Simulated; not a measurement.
The calculation used an electronic-structure code, DFT r2SCAN, scalar-relativistic, plane waves, PAW. Settings: cutoff 500 eV, Γ-centred meshes no coarser than 0.19 Å⁻¹ for metals and 0.3 Å⁻¹ for insulators (2π included), Gaussian smearing.

Temperature and zero-point effects are left out. Larger cells and other orderings weren't all tried, so the list isn't exhaustive. The k mesh leaves about 4 meV/atom of noise in metals. No run is spin-polarised.

17 distinct structures were compared, and 3 of them are shown here.

Which of these relaxed structures of Zn is the lowest in energy?
A.

```xyz
2
Lattice="2.5959 0.0000 0.0000 -1.2980 2.2481 0.0000 0.0000 0.0000 4.9816" Properties=species:S:1:pos:R:3 pbc="T T T"
Zn    0.0000    1.4987    1.2454
Zn    1.2980    0.7494    3.7362
```

B.

```xyz
3
Lattice="4.2998 0.0000 0.0000 -2.1499 3.7237 0.0000 0.0000 0.0000 2.7511" Properties=species:S:1:pos:R:3 pbc="T T T"
Zn    0.0000    0.0000    0.0000
Zn    0.0000    2.4825    1.3755
Zn    2.1499    1.2412    1.3755
```

C.

```xyz
1
Lattice="-1.5334 1.5334 1.5334 1.5334 -1.5334 1.5334 1.5334 1.5334 -1.5334" Properties=species:S:1:pos:R:3 pbc="T T T"
Zn    0.0000    0.0000    0.0000
```

A. The P6_3/mmc (No. 194) one; the nearest of the others lies 104 meV/atom higher.

Run times: 24 of the runs behind this (r2SCAN cell relaxation) took 7.6 s to 36 min of wall time each (median 2.9 min), on 1 to 4 threads (processor not recorded). The program was a development build.
